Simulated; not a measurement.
## SbPt (P6_3/mmc): electronic heat capacity and spin susceptibility from the density of states

All numbers below come from an electronic-structure code, DFT PBEsol, scalar-relativistic, plane waves, PAW.

Plane waves to 420 eV, a k mesh through Γ of 12×12×8 on the computed 4-atom cell and Gaussian smearing (0.10 eV); no spin polarisation.

Relaxed cell: P6_3/mmc, a = 4.171 Å, b = 4.171 Å, c = 5.468 Å, α = 90.00°, β = 90.00°, γ = 120.00°, 4 atoms in the primitive cell. Whether it is the stable form of this composition wasn't checked.

The density of states at the Fermi level is 1.823 states/eV in the cell of 4 atoms (2 formula units; both spins, tetrahedra on a 18×18×12 mesh).

Q: What Sommerfeld coefficient and Pauli susceptibility does this give?

A: Per formula unit N(E_F) = 0.911 states/eV. γ = (π²/3) k_B² N(E_F) N_A = 2.357 mJ/(mol K²) per state/eV, so γ = 2.1 mJ/(mol K²), a mole of formula units. χ_P = μ_B² N(E_F) N_A = 3.23×10⁻⁵ emu/mol per state/eV gives 2.9×10⁻⁵ emu/mol. This is the bare band result: a measured γ of the same phase is as a rule larger by a factor 1 + λ from phonons and spin fluctuations, the spin part of χ is larger by the Stoner factor, and a measured χ also holds orbital and core terms. N(E_F) at one energy is sensitive to the mesh where the density of states has sharp peaks.

Spin-orbit coupling is left out, which matters for the bands of heavy elements.

Cost: 1 run of about 1.6 core-minutes, on Arm Neoverse V1 (shared hosts).